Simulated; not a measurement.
A series in volume scale on BaS

Results calculated with an electronic-structure code, not measured. Free energy against uniform scaling of the volume at fixed shape and fractions; periodic cell, basis, potentials, k mesh and filling as listed.

The cell before it is scaled or strained (space group Fm-3m, No. 225):
```
BaS
1.0
      0.0000     3.2044     3.2044
      3.2044     0.0000     3.2044
      3.2044     3.2044     0.0000
Ba S
1 1
Direct
  0.00000 0.00000 0.00000
  0.50000 0.50000 0.50000
```

Settings of every row: functional PBE; dispersion D4; potentials PAW; wave cutoff 530.62 eV; density cutoff 2122.5 eV; k mesh 6x6x6; k shift 0x0x0; occupations fixed; smearing width 0 eV; spin none.

Limits: no spin-orbit coupling, which can matter with elements this heavy.

| row | volume scale | V (Å³/atom) | energy above lowest point (meV/atom) |
| --- | --- | --- | --- |
| 1 | 0.9406 | 30.949 | 7.7 |
| 2 | 0.9703 | 31.926 | 0 |
| 3 | 1 | 32.903 | 1 |
| 4 | 1.0297 | 33.881 | 9.4 |
| 5 | 1.0594 | 34.858 | ? |

Question: what energy above lowest point should row 5 give?

Worked fit of energy above lowest point. Take u = (V_r/V)^(2/3) − 1 with V_r = 32.414 Å³ an atom, which is twice the finite (Eulerian) strain; such expansions in the strain, on which the Birch-Murnaghan equation of state is built, carry the rest volume and the bulk modulus. The shown rows have u = 0.03131, 0.01016, -0.00993, -0.02908. Least squares give energy above lowest point = −0.5 − 50.6 × u + 9976 × u² meV/atom; a straight line predicts inner rows, each left out in turn, worse (root mean square 5.8 against 0.034 meV/atom). All shown rows lie on it to the printed digit. Its lowest point lies at u = 0.0025, or V = 32.29 Å³ an atom, and the curvature there gives the bulk modulus at fixed shape and fractions, B = (4/9)(1 + u)² E″(u)/V = 44.2 GPa. The withheld row has u = -0.04731, so the fit gives −0.5 − 50.6 × (-0.04731) + 9976 × (-0.04731)² = 24.2 meV/atom.

The calculation gave 24 meV/atom. The fit lies 0.2 meV/atom (0.83 % of the column's range) above it; its largest miss of a shown row is 0.0 meV/atom. This row lies beyond the range of the fit.

Run times: 5 timed runs behind this (inputs of 2 atoms) took 2.5 to 3.4 s of wall time each (median 2.9 s), on one thread of Intel Xeon Platinum 8259CL (Skylake/Cascade Lake). The hosts were shared, so the times are rough. The program was a development build.
